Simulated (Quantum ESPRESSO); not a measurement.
# TlBiTe2 (R-3m) in Quantum ESPRESSO: notebook, part 2 of 2

Quantum ESPRESSO 7.5.

## Step 10: Band structure, LDA

The input, pw.in:

```
&CONTROL
  calculation = 'scf'
  prefix = 'pwscf'
  outdir = './tmp'
  pseudo_dir = './pseudo'
  tprnfor = .true.
  tstress = .true.
  disk_io = 'low'
/
&SYSTEM
  ibrav = 0
  celldm(1) = 8
  nat = 4
  ntyp = 3
  ecutwfc = 80
  nbnd = 40
  occupations = 'smearing'
  smearing = 'fd'
  degauss = 0.00367493
/
&ELECTRONS
  conv_thr = 8d-10
  electron_maxstep = 120
  mixing_beta = 0.5
/
ATOMIC_SPECIES
Bi   208.9804 Bi.upf
Tl   204.3800 Tl.upf
Te   127.6000 Te.upf
CELL_PARAMETERS alat
  0.5346344280014   0.3086713309305   1.8202497369337
 -0.5346344280014   0.3086713309305   1.8202497369337
  0.0000000000000  -0.6173426618373   1.8202497369337
ATOMIC_POSITIONS crystal
Bi     0.5000000000    0.5000000000    0.5000000000
Tl     0.0000000000    0.0000000000    0.0000000000
Te     0.2500000000    0.2500000000    0.2500000000
Te     0.7500000000    0.7500000000    0.7500000000
K_POINTS automatic
7 7 7 0 0 0
```

The input, bands.in:

```
&CONTROL
  calculation = 'bands'
  prefix = 'pwscf'
  outdir = './tmp'
  pseudo_dir = './pseudo'
  disk_io = 'low'
  verbosity = 'high'
/
&SYSTEM
  ibrav = 0
  celldm(1) = 8
  nat = 4
  ntyp = 3
  ecutwfc = 80
  nbnd = 40
  occupations = 'smearing'
  smearing = 'fd'
  degauss = 0.00367493
/
&ELECTRONS
  conv_thr = 1d-08
  electron_maxstep = 120
  mixing_beta = 0.5
  diago_full_acc = .true.
  startingwfc = 'random'
/
ATOMIC_SPECIES
Bi   208.9804 Bi.upf
Tl   204.3800 Tl.upf
Te   127.6000 Te.upf
CELL_PARAMETERS alat
  0.5346344280014   0.3086713309305   1.8202497369337
 -0.5346344280014   0.3086713309305   1.8202497369337
  0.0000000000000  -0.6173426618373   1.8202497369337
ATOMIC_POSITIONS crystal
Bi     0.5000000000    0.5000000000    0.5000000000
Tl     0.0000000000    0.0000000000    0.0000000000
Te     0.2500000000    0.2500000000    0.2500000000
Te     0.7500000000    0.7500000000    0.7500000000
K_POINTS crystal
60
 0.0000000000  0.0000000000  0.0000000000 1
 0.0625000000  0.0000000000  0.0000000000 1
 0.1250000000  0.0000000000  0.0000000000 1
 0.1875000000  0.0000000000  0.0000000000 1
 0.2500000000  0.0000000000  0.0000000000 1
 0.3125000000  0.0000000000  0.0000000000 1
 0.3750000000  0.0000000000  0.0000000000 1
 0.4375000000  0.0000000000  0.0000000000 1
 0.5000000000  0.0000000000  0.0000000000 1
 0.5000000000  0.0371674857 -0.0371674857 1
 0.5000000000  0.0743349715 -0.0743349715 1
 0.5000000000  0.1115024572 -0.1115024572 1
 0.5000000000  0.1486699430 -0.1486699430 1
 0.5000000000  0.1858374287 -0.1858374287 1
 0.8141625713  0.5000000000  0.1858374287 1
 0.7792556189  0.5000000000  0.2207443811 1
 0.7443486666  0.5000000000  0.2556513334 1
 0.7094417142  0.5000000000  0.2905582858 1
 0.6745347618  0.5000000000  0.3254652382 1
 0.6396278095  0.5000000000  0.3603721905 1
 0.6047208571  0.5000000000  0.3952791429 1
 0.5698139047  0.5000000000  0.4301860953 1
 0.5349069524  0.5000000000  0.4650930476 1
 0.5000000000  0.5000000000  0.5000000000 1
 0.3750000000  0.3750000000  0.3750000000 1
 0.2500000000  0.2500000000  0.2500000000 1
 0.1250000000  0.1250000000  0.1250000000 1
 0.0000000000  0.0000000000  0.0000000000 1
 0.0311744286  0.0000000000 -0.0311744286 1
 0.0623488572  0.0000000000 -0.0623488572 1
 0.0935232857  0.0000000000 -0.0935232857 1
 0.1246977143  0.0000000000 -0.1246977143 1
 0.1558721429  0.0000000000 -0.1558721429 1
 0.1870465715  0.0000000000 -0.1870465715 1
 0.2182210000  0.0000000000 -0.2182210000 1
 0.2493954286  0.0000000000 -0.2493954286 1
 0.2805698572  0.0000000000 -0.2805698572 1
 0.3117442858  0.0000000000 -0.3117442858 1
 0.3429187143  0.0000000000 -0.3429187143 1
 0.6570812857  0.3429187143  0.0000000000 1
 0.6256650285  0.3743349715  0.0000000000 1
 0.5942487714  0.4057512286  0.0000000000 1
 0.5628325143  0.4371674857  0.0000000000 1
 0.5314162571  0.4685837429  0.0000000000 1
 0.5000000000  0.5000000000  0.0000000000 1
 0.6570812857  0.6570812857  0.1858374287 1
 0.6413731571  0.6413731571  0.2172536858 1
 0.6256650285  0.6256650285  0.2486699430 1
 0.6099569000  0.6099569000  0.2800862001 1
 0.5942487714  0.5942487714  0.3115024572 1
 0.5785406428  0.5785406428  0.3429187143 1
 0.5628325143  0.5628325143  0.3743349715 1
 0.5471243857  0.5471243857  0.4057512286 1
 0.5314162571  0.5314162571  0.4371674857 1
 0.5157081286  0.5157081286  0.4685837429 1
 0.5000000000  0.5000000000  0.5000000000 1
 0.5000000000  0.0000000000  0.0000000000 1
 0.6047208571  0.1143062381  0.1143062381 1
 0.7094417142  0.2286124762  0.2286124762 1
 0.8141625713  0.3429187143  0.3429187143 1
```

Run with:

```console
$ OMP_NUM_THREADS=1 mpirun -n 2 pw.x -nk 2 -in pw.in > pw.out
$ OMP_NUM_THREADS=1 mpirun -n 2 pw.x -nk 2 -in bands.in > bands.out
```

Wall time 21 min (2 MPI ranks of Arm Neoverse V1, shared host); peak memory 0.64 GiB.

Results (log left out):

```
Free energy             : -9575.4873 eV
Pressure                : -3.0 GPa
Largest force           : 0.777 eV/Å
Band gap on the k mesh  : 0.27 eV, direct
Band gap along the path : 0.14 eV, indirect (least direct gap 0.27 eV)
```

Forces on the atoms (eV/Å):
```
Bi   0.000  0.000  0.000
Tl   0.000  0.000  0.000
Te   0.000  0.000 -0.777
Te   0.000  0.000  0.777
```

Stress tensor (GPa, compression positive):
```
-2.61  0.00  0.00
 0.00 -2.61  0.00
 0.00  0.00 -3.71
```

Levels at the corners of the path, in eV from the valence-band top:
```
point  band 27  band 28  band 29  band 30  band 31  band 32  band 33  band 34
    Γ    -1.77    -1.08    -1.08     0.00     0.27     0.64     0.64     3.94
    L    -2.79    -2.32    -2.20    -2.04     1.99     2.12     3.18     3.23
   B1    -3.16    -2.55    -1.71    -1.42     1.47     1.68     2.59     3.99
    B    -3.16    -2.55    -1.71    -1.42     1.47     1.68     2.59     3.99
    Z    -1.34    -1.27    -1.27    -1.00     1.06     1.06     1.47     2.61
    Γ    -1.77    -1.08    -1.08     0.00     0.27     0.64     0.64     3.94
    X    -3.44    -2.35    -2.09    -0.79     0.73     2.25     2.36     4.28
    Q    -3.44    -2.35    -2.09    -0.79     0.73     2.25     2.36     4.28
    F    -3.14    -1.29    -1.17    -0.25     0.14     0.63     0.72     3.06
   P1    -3.08    -2.01    -1.38    -0.82     0.72     1.00     1.55     3.16
    Z    -1.34    -1.27    -1.27    -1.00     1.06     1.06     1.47     2.61
    L    -2.79    -2.32    -2.20    -2.04     1.99     2.12     3.18     3.23
    P    -3.08    -2.01    -1.38    -0.82     0.72     1.00     1.55     3.16
```

Caveat: some levels on the path didn't converge; spin-orbit coupling is left out, which as a rule narrows the gap of such compounds by several tenths of an eV; the mesh misses the band edges, which the band path finds closer together; the cell's inner coordinates are idealised or old, which leaves forces on the atoms.
